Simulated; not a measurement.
**CoPdO$_{2}$ (R-3m), a sublattice moved along a line**

Theory: DFT PBEsol, scalar-relativistic, plane waves, PAW. Cutoff 420 eV, Γ-centred 18×18×18 k-points, Gaussian smearing of 0.15 eV. No spin polarisation. A magnetic state may lie lower. Energies are free energies at this smearing, counted from the undisturbed cell; pressure is positive in compression.

Reference structure (relaxed at this level; it needn't be the usual structure):

```
Co Pd O
1.0
     1.40747    0.81260    5.87416
    -1.40747    0.81260    5.87416
     0.00000   -1.62520    5.87416
Co Pd O
1 1 2
Direct
  0.50000 0.50000 0.50000
  0.00000 0.00000 0.00000
  0.11257 0.11257 0.11257
  0.88743 0.88743 0.88743
```

Every O atom is moved by x along the Cartesian unit vector (0.000, -0.649, 0.761); the cell and all other atoms stay fixed. The cell is metallic on the mesh throughout.

```tsv
x (Å)	ΔE (meV/cell)	force along x on the moved atoms (eV/Å)	pressure (GPa)
-0.1000	207.6	4.15	2.2
-0.0500	51.9	2.08	0.6
0.0000	0.0	0.00	0.0
0.0750	116.8	-3.11	1.3
```

Cost: 4 runs of about 3.9 core-minutes in all, on Intel Xeon 6975P-C (Granite Rapids) (shared hosts).